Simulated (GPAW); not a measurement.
ZrS2: relaxation of cell and atoms with PBE+D3(BJ)

ZrS2:

```
Zr S
1.0
     3.69138    0.00000    0.00000
    -1.84569    3.19683    0.00000
     0.00000    0.00000    6.04108
Zr S
1 2
Direct
  0.00000 0.00000 0.00000
  0.33333 0.66667 0.23791
  0.66667 0.33333 0.76209
```

The cell is a database's computed one.

| Quantity | Value |
| --- | --- |
| Program | GPAW 26.7.0 |
| Task | relaxation of cell and atoms |
| Functional | PBE |
| Dispersion | D3(BJ) |
| Potentials or basis | GPAW PAW data sets (gpaw-data 1.2.1) |
| Cutoff | 600 eV |
| Basis | pw |
| k mesh | 8 × 8 × 5 |
| Occupations | fermi-dirac, width 0.05 eV |
| Spin | no spin polarisation |
| Target pressure | 5 GPa |
| Maxiter | 150 |
| Optimizer | BFGS |
| Fmax | 0.01 eV/Å |
| Max steps | 60 |
| Target pressure | 5 GPa |
| Convergence | density=1e-05 forces=0.0001 |

```json
{
 "Relaxed volume": "19.72 Å³/atom",
 "Relaxed cell": "a = 3.554 Å, b = 3.554 Å, c = 5.408 Å, α = 90.00°, β = 90.00°, γ = 120.00°",
 "Space group after relaxing (to 0.05 Å)": "P-3m1 (No. 164)",
 "Energy change on relaxing (the enthalpy is what falls)": "+14.5 meV/atom",
 "Ionic steps": "11",
 "Pressure after relaxing": "5.0 GPa",
 "Band gap on the k mesh": "0.20 eV, indirect (least direct gap 1.13 eV)",
 "Dispersion energy per atom": "-0.406 eV"
}
```

Step by step:
```csv
step,energy change (eV),largest force (eV/Å),pressure (GPa),volume (Å³)
1,0.0000,0.0277,-2.20,71.29
2,-0.0101,0.1982,-0.89,70.21
3,0.0418,0.9227,5.56,65.38
4,0.0412,0.8830,5.85,64.69
5,0.0882,0.0120,5.89,59.56
6,0.0637,0.0304,5.03,60.09
7,0.0249,0.1417,3.48,60.68
8,0.0141,0.1846,3.02,60.45
9,0.0305,0.1224,3.89,59.62
10,0.0404,0.0233,4.74,59.26
11,0.0435,0.0016,4.99,59.15
```

Final structure:
```xyz
3
Lattice="3.5538 0.0000 0.0000 -1.7769 3.0777 0.0000 0.0000 0.0000 5.4084" Properties=species:S:1:pos:R:3 pbc="T T T"
Zr    0.0000    0.0000    0.0000
S     0.0000    2.0518    1.4736
S     1.7769    1.0259    3.9348
```

Levels at points of the mesh, in eV from the valence-band top:
| k point | band 9 | band 10 | band 11 | band 12 | band 13 | band 14 | band 15 | band 16 |
| --- | --- | --- | --- | --- | --- | --- | --- | --- |
| (0.00, 0.00, 0.00) | -3.38 | -0.50 | -0.50 | 0.00 | 1.13 | 1.13 | 1.69 | 4.11 |
| (0.50, 0.50, 0.00) | -3.30 | -3.00 | -2.68 | -2.01 | 0.35 | 3.11 | 3.54 | 5.60 |

Wall time 5.2 min on 1 thread of Arm Neoverse V2, on a shared host, peak memory 0.38 GiB.

Caveat: the real-space grid changes only in steps as the cell moves; the volume moved by over 15 % at a fixed basis, so the end points are rough; an odd mesh through Γ misses points on the zone boundary, where band edges often lie.
